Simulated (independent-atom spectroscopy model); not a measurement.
**Simulated characterisation of Cr₃Ir**

Density 11.369 g/cm³ (from a cell in the Crystallography Open Database); formula mass 348 g/mol; mass fractions Cr 44.8 %, Ir 55.2 %.

**X-ray fluorescence.** Calculated with the Sherman equation for a thick sample under monochromatic light: primary fluorescence only, ideal detector. Only a fixed set of main lines is modelled (Kα, Kβ; from Sc Lℓ, Lη, Lα, Lβ1-4,6,15, Lγ1-3; from Gd Mα and Mβ, which are rough), and Siegbahn partners within 80 eV are merged at their weighted mean. Lines under 1 keV or 0.3 % are left out.

Conditions: 12 keV photons, incidence 45°, take-off 45° from the surface.

| energy (keV) | assignment | relative intensity | depth (μm) |
| --- | --- | --- | --- |
| 1.979 | Ir Mα1,2 | 2.7 | 0.48 |
| 2.052 | Ir Mβ | 0.73 | 0.47 |
| 5.412 | Cr Kα1,2 | 41.0 | 1.4 |
| 5.947 | Cr Kβ1,3 | 6.2 | 1.6 |
| 8.041 | Ir Lℓ | 4.0 | 1.8 |
| 9.167 | Ir Lα1,2 | 100.0 | 2.2 |
| 10.525 | Ir Lβ6 | 1.4 | 2.6 |
| 10.919 | Ir Lβ2,15 | 22.6 | 2.7 |

The depth is the 1/e sampling depth of each line in this geometry.

**X-ray optical constants.** Calculated from Henke scattering factors for independent atoms, n = 1 − δ + iβ; rough below about 100 eV and near edges. The attenuation length counts photoabsorption alone, and no critical angle is given where β exceeds 0.3 δ.

| hν (eV) | δ | β | attenuation length (μm) | critical angle (°) |
| --- | --- | --- | --- | --- |
| 58.2 | 1.159e-01 | 1.917e-01 | 0.00884 | – |
| 65.2 | 1.243e-01 | 1.504e-01 | 0.0101 | – |
| 83 | 9.892e-02 | 5.566e-02 | 0.0214 | – |
| 91.84 | 7.981e-02 | 4.335e-02 | 0.0248 | – |
| 277 | 9.855e-03 | 5.810e-03 | 0.0613 | – |
| 334 | 7.240e-03 | 4.203e-03 | 0.0703 | – |
| 1486.7 | 7.482e-04 | 1.782e-04 | 0.373 | 2.22 |
| 9251.7 | 2.281e-05 | 1.780e-06 | 5.99 | 0.387 |
| 12398.4 | 1.259e-05 | 1.060e-06 | 7.51 | 0.287 |
| 17479.3 | 6.596e-06 | 4.348e-07 | 13.0 | 0.208 |

The total electron density is 2.93 per Å³.

**Photoelectron survey.** Peak areas are calculated for a homogeneous solid (computed cross sections, dipole angular factors, TPP-2M paths, tabulated binding energies of the elements, no chemical shifts). The TPP-2M gap parameter is set to 0, which shortens the paths if the solid is an insulator. At this photon energy non-dipole terms are ignored and TPP-2M is extrapolated. Listed are full shells bound by more than 14 eV, with kinetic energy above 150 eV and area above 1 % of the strongest (a doublet is listed only if both partners pass the cuts on binding and kinetic energy, and then whole if its stronger partner passes 1 %); Auger lines and the 2s levels of N, O and F are left out, and shallow levels are bands in real solids.

Conditions: photon energy 9251.7 eV, 60° between source and analyser.

```csv
binding energy (eV),assignment,relative intensity
48.0,Ir 5p3/2,2.1
63.0,Ir 5p1/2,1.3
74.1,Cr 3s,2.3
95.2,Ir 5s,1.4
296.3,Ir 4d5/2,7.5
311.9,Ir 4d3/2,5.8
495.8,Ir 4p3/2,12.7
574.1,Cr 2p3/2,4.9
577.8,Ir 4p1/2,7.5
583.8,Cr 2p1/2,2.6
691.1,Ir 4s,6.8
696.0,Cr 2s,15.8
2040.0,Ir 3d5/2,31.2
2116.0,Ir 3d3/2,23.7
2551.0,Ir 3p3/2,44.7
2909.0,Ir 3p1/2,24.5
3174.0,Ir 3s,19.1
5989.0,Cr 1s,100.0
```

**Electron mean free paths.** Calculated: TPP-2M for λ, Dirac partial waves of free atoms for elastic scattering, and the effective attenuation length L = λ(1 − 0.738 ω), ω being the single-scattering albedo. The TPP-2M gap parameter is set to 0, which shortens the paths if the solid is an insulator. Both formulas are extrapolated above 2 keV.

TPP-2M valence count per formula unit: 27; free-electron plasmon energy 27.0 eV.

```tsv
energy (eV)	inelastic λ (nm)	elastic (nm)	transport (nm)	albedo	attenuation length (nm)
300	0.669	0.335	1.11	0.376	0.483
500	0.919	0.449	1.69	0.352	0.681
1200	1.72	0.715	4.18	0.291	1.35
1400	1.93	0.777	5.00	0.278	1.53
4190	4.59	1.48	21.1	0.178	3.98
5320	5.58	1.72	29.6	0.159	4.92
8000	7.82	2.25	54.0	0.126	7.09
10000	9.43	2.60	75.0	0.112	8.65
```
